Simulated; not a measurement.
## FeNi (P4/mmm) on spinors, without spin–orbit coupling

Geometry: a structure as deposited in COD, repeated to hold the magnetic orders; nothing is relaxed.

Settings: LDA, 14×14×5 k mesh, Fermi–Dirac smearing of 0.08 eV. PAW means the program on its default frozen-core files. Site moments are integrated in spheres about the atoms.

The reference run was typed so:

```yaml
crystal:
  lattice:
    - [2.533, 0.0, 0.0]
    - [0.0, 2.533, 0.0]
    - [0.0, 0.0, 7.164]
  atoms:
    - { symbol: Fe, position: [0.0, 0.0, 0.0], spin: 2.6, spin_axis: [0.0, 0.0, 1.0] }
    - { symbol: Fe, position: [0.0, 0.0, 0.5], spin: 2.6, spin_axis: [0.0, 0.0, 1.0] }
    - { symbol: Ni, position: [0.5, 0.5, 0.25], spin: 0.7, spin_axis: [0.0, 0.0, 1.0] }
    - { symbol: Ni, position: [0.5, 0.5, 0.75], spin: 0.7, spin_axis: [0.0, 0.0, 1.0] }
magnetization:
  noncollinear: true
kpoints:
  mp_grid: { grid: [14, 14, 5] }
scf:
  occupations: { method: fermi_dirac, width: 0.08 }
  lower_state_search: "off"
hamiltonian:
  xc: lda
  pseudopotentials: { kind: paw }
output:
  eigenvalues: false
  write_density: true
  write_potential: true
  elf: true
  volumetric_format: npy
```

Command: `dft run input.yaml --threads 2 --pin off --max-ram 6144MiB --backend cpu --events-out ev --progress --plain --runs-dir out`

The input for «start Fe1↑ Fe2↓ Ni3↑ Ni4↓ on spinors» by PAW differs from it in these lines, output keys apart:

```diff
-    - { symbol: Fe, position: [0.0, 0.0, 0.5], spin: 2.6, spin_axis: [0.0, 0.0, 1.0] }
+    - { symbol: Fe, position: [0.0, 0.0, 0.5], spin: 2.6, spin_axis: [0.0, 0.0, -1.0] }
-    - { symbol: Ni, position: [0.5, 0.5, 0.75], spin: 0.7, spin_axis: [0.0, 0.0, 1.0] }
+    - { symbol: Ni, position: [0.5, 0.5, 0.75], spin: 0.7, spin_axis: [0.0, 0.0, -1.0] }
```

The runs use spinors without spin–orbit coupling. In the held states a penalty keeps the direction of every atom that starts with a moment, the untilted ones along z, with sizes free, and the energy is taken at the target. Energies count from the run that starts parallel.

| state | ΔF PAW (meV/atom) | largest moment, PAW (μB) | size of M, PAW (μB/cell) | directions kept |
| --- | --- | --- | --- | --- |
| parallel moments on spinors | 0.0 | 2.59 | 6.43 | yes |
| Fe2 and Ni4 tilted by 20° from z and held | +3.1 | 2.59 | ? | yes |
| Fe2 and Ni4 tilted by 50° from z and held | +17.9 | 2.59 | 5.71 | yes |
| Fe2 and Ni4 tilted by 90° from z and held | +44.4 | 2.54 | 4.16 | yes |
| Fe2 and Ni4 tilted by 130° from z and held | +55.8 | 2.48 | 2.24 | yes |
| start Fe1↑ Fe2↓ Ni3↑ Ni4↓ on spinors | +54.6 | ? | 0.00 | no |

Problem. Fill in "size of M, PAW (μB/cell)" for the row "Fe2 and Ni4 tilted by 20° from z and held".

Solution. 6.32.

Problem. Give the missing entry: row "start Fe1↑ Fe2↓ Ni3↑ Ni4↓ on spinors", column "largest moment, PAW (μB)".

Solution. 2.46.

For the state «Fe2 and Ni4 tilted by 20° from z and held», by PAW: Site moments (μB): Fe1 (0.00, 0.00, 2.59); Fe2 (0.89, 0.00, 2.44); Ni3 (0.01, 0.00, 0.66); Ni4 (0.22, 0.00, 0.62). Cell moment 6.32 μB.

The PAW files were made with PBE; the program remakes their cores once for the run's functional and then keeps them frozen. The runs typed with the search for lower states off end where their start leads. The magnetic state is the one that this cell and start allow. It needn't be the compound's measured order, which may need a larger cell or be absent. Left out because it lost a held moment or its direction: PAW, Fe2 and Ni4 tilted by 160° from z and held.

Run times: 6 timed runs behind this (inputs of 4 atoms) took 94 s to 2.5 min of wall time each (median 1.9 min), on 2 threads of Arm Neoverse V2. The hosts were shared, so the times are rough. The program was a development build.
